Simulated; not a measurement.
# SrGaGeH: stress in a strained cell

Aim: deform SrGaGeH (equal xx and yy strain of -2 %) and compute stress, forces and field gradients with LAPW, PAW and all-electron datasets made for the crystal.

Method: DFT PBEsol, scalar-relativistic.

## Step 1: The system as given

It takes space group P3m1 (No. 156, trigonal). The conventional cell has a = 4.222 Å, b = 4.222 Å, c = 4.969 Å, α = 90.00°, β = 90.00°, γ = 120.00°. Sr (site symmetry 3m) is surrounded by 3 H at 2.48 Å. Around Ga (site symmetry 3m) lie 1 H at 1.72 Å. Ge (site symmetry 3m) has 3 Ga at 2.51 Å in its first shell of neighbours. H (site symmetry 3m) is surrounded by 1 Ga at 1.72 Å and 3 Sr at 2.48 Å.

Coordinates:

```cif
data_structure
_symmetry_space_group_name_H-M 'P 1'
_symmetry_Int_Tables_number 1
_cell_length_a 4.2221
_cell_length_b 4.2221
_cell_length_c 4.9691
_cell_angle_alpha 90.000
_cell_angle_beta 90.000
_cell_angle_gamma 120.000
_cell_volume 76.71
loop_
_atom_site_label
_atom_site_type_symbol
_atom_site_fract_x
_atom_site_fract_y
_atom_site_fract_z
_atom_site_occupancy
Sr1 Sr 0.00000 0.00000 0.00000 1
Ga1 Ga 0.66667 0.33333 0.55850 1
Ge1 Ge 0.33333 0.66667 0.44020 1
H1 H 0.66667 0.33333 0.90560 1
```

Atoms are numbered in the order of the input: Sr1, Ga2, Ge3, H4.

## Step 2: After the deformation

Space group P3m1 before, P3m1 after.

## Step 3: LAPW, all electrons

input.yaml reads:

```yaml
crystal:
  lattice:
    - [4.1376597579, 0.0, 0.0]
    - [-2.068829879, 3.5833184626, 0.0]
    - [0.0, 0.0, 4.9691]
  atoms:
    - { symbol: Sr, position: [0.0, 0.0, 0.0] }
    - { symbol: Ga, position: [0.6666666667, 0.3333333333, 0.5585] }
    - { symbol: Ge, position: [0.3333333333, 0.6666666667, 0.4402] }
    - { symbol: H, position: [0.6666666667, 0.3333333333, 0.9056] }
kpoints:
  mp_grid: { grid: [8, 8, 6] }
  band_path:
    path:
      - [0.0, 0.0, 0.0]
      - [0.5, 0.0, 0.0]
      - [0.3333333333, 0.3333333333, 0.0]
      - [0.0, 0.0, 0.0]
      - [0.0, 0.0, 0.5]
      - [0.5, 0.0, 0.5]
      - [0.3333333333, 0.3333333333, 0.5]
      - [0.0, 0.0, 0.5]
      - [0.5, 0.0, 0.5]
    npoints: 5
scf:
  occupations: { method: fermi_dirac, width: 0.03 }
hamiltonian:
  xc: pbesol
  pseudopotentials: { kind: all_electron, lapw: { basis_error: 0.001 } }
output:
  forces: true
  stress: true
  eigenvalues: true
```

On the command line:

```
$ dft run input.yaml --threads 1 --pin off --max-ram 4096MiB --backend cpu --events-out ev --progress --plain --runs-dir out
```

The log of the run (excerpt; [...] marks lines left out):

```text
[...]
Pseudopotentials: kind: all_electron
Pseudopotential: Sr, LAPW, valence charge 28, Koelling and Harmon's equation, gaussian nucleus
Pseudopotential: Ga, LAPW, valence charge 21, Koelling and Harmon's equation, gaussian nucleus
Pseudopotential: Ge, LAPW, valence charge 22, Koelling and Harmon's equation, gaussian nucleus
Pseudopotential: H, LAPW, valence charge 1, Koelling and Harmon's equation, gaussian nucleus
Functional definition: PBEsol
[...]
Crystal: 4 atoms, lattice volume = 73.675 Å³
Basis set: ecut = 368.45803333086377 eV, 1155 PW (Γ), exchange–correlation at level 2
Bands: 44, of which v1, the nominal top of the filled ones, is band 36 counted from 1 (35 counted from 0)
Symmetry: 6 space group operations
Space group: P3m1 (ITA 156), of the structure as read, at distance tolerance 4.2e-5 Å
k-points: 50 of 384 (time reversal used)
[...]
SCF iter   1: F=—  HF=-196420.219436 eV  |F-HF|=—  |Δ(HF+E_count)|=         —  Δρ=3.63e-2  dr2=1.12e0  ethr=1.55e-3  ⟨swp⟩=2.0  Hψ=13700  notcnv=0
[...]
the basis was enlarged: its passes take 143.1 KiB over the memory plan, 1 of 1 planned eigensolver slots
[...]
SCF iter  10: F=-196419.734323 eV  HF=-196419.734323 eV  |F-HF|=1.43e-9  |Δ(HF+E_count)|=   2.32e-8  Δρ=2.02e-6  dr2=3.95e-9  ethr=6.49e-11  ⟨swp⟩=3.0  Hψ=6258  notcnv=0
[...]
NSCF: frozen V_eff on 41 k-points
SCF converged after 10 iterations
Free energy (F): -196419.734323 eV
[...]
E sigma→0 (E₀):  -196419.734323 eV
Entropy (-TS):   -0.000001 eV (-0.000 meV/atom)
Fermi energy:    10.955765 eV
[...]
--- Forces (eV/Å), atoms counted from 1 ---
  atom   1  Sr     0.00000000     0.00000000     0.02174374
  atom   2  Ga    -0.00000000     0.00000000    -0.10150077
  atom   3  Ge    -0.00000000     0.00000000    -0.06547642
  atom   4  H      0.00000000    -0.00000000     0.14521812
[...]
--- Stress (GPa, compression-positive) ---
        2.169137       0.000000      -0.000000
        0.000000       2.169137       0.000000
       -0.000000       0.000000      -0.388305
  P = ⅓ Tr σ = 1.3167 GPa (13.167 kbar)
--- Band table (eV; the first three rows and the last of 50) ---
[...]
```

Wall time 2 min (1 thread of Arm Neoverse V2, shared host); peak memory 0.58 GiB.

In short: pressure 1.32 GPa; gap 0.55 eV, indirect from A to M; largest force 0.145 eV/Å.

## Step 4: PAW on the default files

input.yaml reads:

```yaml
crystal:
  lattice:
    - [4.1376597579, 0.0, 0.0]
    - [-2.068829879, 3.5833184626, 0.0]
    - [0.0, 0.0, 4.9691]
  atoms:
    - { symbol: Sr, position: [0.0, 0.0, 0.0] }
    - { symbol: Ga, position: [0.6666666667, 0.3333333333, 0.5585] }
    - { symbol: Ge, position: [0.3333333333, 0.6666666667, 0.4402] }
    - { symbol: H, position: [0.6666666667, 0.3333333333, 0.9056] }
kpoints:
  mp_grid: { grid: [8, 8, 6] }
scf:
  occupations: { method: fermi_dirac, width: 0.03 }
hamiltonian:
  xc: pbesol
  pseudopotentials: { kind: paw }
output:
  forces: true
  stress: true
  eigenvalues: true
  efg: { contact_densities: true }
```

On the command line:

```
$ dft run input.yaml --threads 1 --pin off --max-ram 4096MiB --backend cpu --events-out ev --progress --plain --runs-dir out
```

The log of the run (excerpt; [...] marks lines left out):

```text
Sr: output.efg is read without spin–orbit coupling, which moves field gradients at and beside such atoms by some per cent and up to a factor of two; PAW files take it under magnetization.noncollinear and magnetization.spin_orbit
[...]
Pseudopotentials: kind: paw
Pseudopotential: Sr, paw, valence charge 10, recommended cutoff 420 eV (normal)
Pseudopotential: Ga, paw, valence charge 13, recommended cutoff 420 eV (normal)
Pseudopotential: Ge, paw, valence charge 14, recommended cutoff 420 eV (normal)
Pseudopotential: H, paw, valence charge 1, recommended cutoff 420 eV (normal)
[... 1 set-up line as earlier in the session ...]
[...]
Crystal: 4 atoms, lattice volume = 73.675 Å³
Basis set: ecut = 420 eV, 1421 PW (Γ), exchange–correlation on 60×60×72 points (8 copies of the dense FFT grid, shifted against one another)
[...]
--- Stress (GPa, compression-positive) ---
        2.161260       0.000000      -0.000000
        0.000000       2.161260       0.000000
       -0.000000       0.000000      -0.386371
  P = ⅓ Tr σ = 1.3120 GPa (13.120 kbar)
--- PAW observables at the nuclei: V_zz in 10²¹ V/m², potentials from the cell's mean, atoms counted from 1 ---
  atom   1  Sr V_zz =    +3.380961   η = 0.0000   by run symmetry: allowed
            electrostatic potential = -5509.776592 V   contact ρ = 400382.537559 e/Å³
  atom   2  Ga V_zz =    +4.884349   η = 0.0000   by run symmetry: allowed
            electrostatic potential = -4131.986984 V   contact ρ = 187050.380577 e/Å³
  atom   3  Ge V_zz =    -5.370008   η = 0.0000   by run symmetry: allowed
            electrostatic potential = -4323.002743 V   contact ρ = 209846.538432 e/Å³
  atom   4  H  V_zz =    +0.361237   η = 0.0000   by run symmetry: allowed
            electrostatic potential = -44.153465 V   contact ρ = 2.752611 e/Å³
--- Band table (eV; the first three rows and the last of 50) ---
[... band rows left out ...]
[...]
```

Run time: 10 s. Hardware: 1 thread of Arm Neoverse V2, shared host; peak memory 0.44 GiB.

Read from it: pressure 1.31 GPa; gap on the k mesh 0.55 eV; largest force 0.147 eV/Å; Vzz Sr1 3.38 (η = 0.00), Ga2 4.88 (η = 0.00), Ge3 -5.37 (η = 0.00), H4 0.36 (η = 0.00) (10²¹ V/m²).

## Step 5: Datasets made for this crystal

input.yaml: that of step 4 with these lines changed.

```diff
@@ -16,3 +16,3 @@
   xc: pbesol
-  pseudopotentials: { kind: paw }
+  pseudopotentials: { kind: all_electron, datasets: crystal }
 output:
```

On the command line:

```
$ dft run input.yaml --threads 1 --pin off --max-ram 4096MiB --backend cpu --events-out ev --progress --plain --runs-dir out
```

The log of the run (excerpt; [...] marks lines left out):

```text
[...]
Sr: output.efg is read without spin–orbit coupling, which moves field gradients at and beside such atoms by some per cent and up to a factor of two; PAW files take it under magnetization.noncollinear and magnetization.spin_orbit
[...]
[... 1 set-up line as earlier in the session ...]
Pseudopotential: Sr, paw, valence charge 10, recommended cutoff 360 eV (normal), Koelling and Harmon's equation, gaussian nucleus
Pseudopotential: Ga, paw, valence charge 13, recommended cutoff 360 eV (normal), Koelling and Harmon's equation, gaussian nucleus
Pseudopotential: Ge, paw, valence charge 14, recommended cutoff 360 eV (normal), Koelling and Harmon's equation, gaussian nucleus
Pseudopotential: H, paw, valence charge 1, recommended cutoff 360 eV (normal), Koelling and Harmon's equation, gaussian nucleus
[... 1 set-up line as earlier in the session ...]
[...]
Crystal: 4 atoms, lattice volume = 73.675 Å³
[...]
--- Stress (GPa, compression-positive) ---
        2.168279       0.000000      -0.000000
        0.000000       2.168279       0.000000
       -0.000000       0.000000      -0.389179
  P = ⅓ Tr σ = 1.3158 GPa (13.158 kbar)
--- PAW observables at the nuclei: V_zz in 10²¹ V/m², potentials from the cell's mean, atoms counted from 1 ---
  atom   1  Sr V_zz =    +3.348591   η = 0.0000   by run symmetry: allowed
            electrostatic potential = -5507.891692 V   contact ρ = 400448.834063 e/Å³
  atom   2  Ga V_zz =    +4.885984   η = 0.0000   by run symmetry: allowed
            electrostatic potential = -4130.355619 V   contact ρ = 187118.380581 e/Å³
  atom   3  Ge V_zz =    -5.394321   η = 0.0000   by run symmetry: allowed
            electrostatic potential = -4321.357222 V   contact ρ = 209914.617618 e/Å³
  atom   4  H  V_zz =    +0.350340   η = 0.0000   by run symmetry: allowed
            electrostatic potential = -44.171566 V   contact ρ = 2.756577 e/Å³
--- Band table (eV; the first three rows and the last of 50) ---
[... band rows left out ...]
[...]
```

Run time: 32 s. Hardware: 1 thread of Arm Neoverse V2, shared host; peak memory 0.89 GiB.

In short: pressure 1.32 GPa; gap on the k mesh 0.55 eV; largest force 0.146 eV/Å; Vzz Sr1 3.35 (η = 0.00), Ga2 4.89 (η = 0.00), Ge3 -5.39 (η = 0.00), H4 0.35 (η = 0.00) (10²¹ V/m²).

## Step 6: Stress and forces compared

Stress (GPa, compression positive):

```csv
method,xx,yy,zz,yz,xz,xy
LAPW,2.17,2.17,-0.39,0.00,0.00,0.00
PAW,2.16,2.16,-0.39,0.00,0.00,0.00
crystal datasets,2.17,2.17,-0.39,0.00,0.00,0.00
```

Forces (eV/Å):

```csv
atom,LAPW x,LAPW y,LAPW z,PAW x,PAW y,PAW z,crystal datasets x,crystal datasets y,crystal datasets z
Sr1,0.000,0.000,0.022,0.000,0.000,0.021,0.000,0.000,0.022
Ga2,0.000,0.000,-0.102,0.000,0.000,-0.103,0.000,0.000,-0.102
Ge3,0.000,0.000,-0.065,0.000,0.000,-0.065,0.000,0.000,-0.066
H4,0.000,0.000,0.145,0.000,0.000,0.147,0.000,0.000,0.146
```

| method | pressure (GPa) | gap on the k mesh (eV) | largest force (eV/Å) | Vzz Sr1 (10²¹ V/m²) | Vzz Ga2 (10²¹ V/m²) | Vzz Ge3 (10²¹ V/m²) | SCF cycles, by the record's count |
| --- | --- | --- | --- | --- | --- | --- | --- |
| LAPW | 1.32 | 0.55 | 0.145 | – | – | – | 10 |
| PAW | 1.31 | 0.55 | 0.147 | 3.38 | 4.88 | -5.37 | 7 |
| crystal datasets | 1.32 | 0.55 | 0.146 | 3.35 | 4.89 | -5.39 | 9 |

## Step 7: Results

```
                                 quantity                                           value
                                 pressure  LAPW 1.32, PAW 1.31, crystal datasets 1.32 GPa
largest shear or deviatoric stress (LAPW)                                        1.70 GPa
```

**Reading.** The largest part of the stress beyond the pressure is 1.70 GPa in size, in the zz component; the atoms are carried along and not relaxed. No run of the undeformed cell stands beside it, so pressure and stress hold what the given cell had before the change, as far as its symmetry allows. PAW: stress within 0.01 GPa of LAPW, forces within 2 meV/Å. Crystal datasets: stress within 0.01 GPa of LAPW, forces within 1 meV/Å.
